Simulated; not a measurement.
How CuRhO$_{2}$ answers to pressure

```yaml
crystal:
  lattice:
    - [1.53750, 0.88768, 5.72167]
    - [-1.53750, 0.88768, 5.72167]
    - [0.00000, -1.77535, 5.72167]
  atoms:
    - { symbol: Cu, position: [0.00000, 0.00000, 0.00000] }
    - { symbol: Rh, position: [0.50000, 0.50000, 0.50000] }
    - { symbol: O, position: [0.11100, 0.11100, 0.11100] }
    - { symbol: O, position: [0.88900, 0.88900, 0.88900] }
```

The geometry is COD entry 1008162, unchecked; take it as a test cell.

Method: DFT, PBEsol, all-electron LAPW, scalar-relativistic.

Settings: a Γ-centred 14×14×14 k mesh, Fermi–Dirac smearing of 0.05 eV, basis error target 1 meV/atom, no spin polarisation.

The cell is scaled evenly with fractional coordinates held. Semilocal gaps are too small, but their slopes usually carry over better; a slope of a few tenths of an eV per unit of ln V is near zero and can change sign within a few per cent of volume.

```
V/V(cell)  P (GPa)  gap on the k mesh (eV)
   0.9400    12.36                   0.781
   0.9600     7.18                   0.747
   0.9800     2.58                   0.715
   0.9900     0.47                   0.699
   1.0000    -1.52                   0.684
   1.0100    -3.39                   0.669
   1.0200    -5.16                   0.654
   1.0400    -8.41                   0.626
```

Problem. From the rows at 0.9900 and 1.0100, what is the bulk modulus at the cell's volume?

Solution. B = −ΔP/Δln V = −[(-3.39) − (0.47)]/0.02000 = 193.0 GPa.

Problem. What are the gap's volume deformation potential and pressure coefficient?

Solution. dEg/dln V = (0.669 − 0.699)/0.02000 = -1.50 eV, and dEg/dP = −(dEg/dln V)/B = 7.8 meV/GPa: pressure widens the gap.

Problem. Predict the row at V/V(cell) = 1.0600. How far is a linear estimate of P off?

Solution. P = -11.29 GPa, gap 0.599 eV. The linear estimate P(cell) − B ln(V/V(cell)) = -12.77 GPa misses by 1.48 GPa, since the modulus falls on expansion.

Run times: 9 timed runs behind this (inputs of 4 atoms) needed 4.2 to 6.8 min of wall time each (median 5.4 min), on one thread of Arm Neoverse V1 or Arm Neoverse V2. Launch command: `dft run input.yaml --threads 1 --pin off --max-ram 4096MiB --backend cpu --events-out ev --progress --plain --runs-dir out`. The hosts were shared with other jobs. The program was a development build.
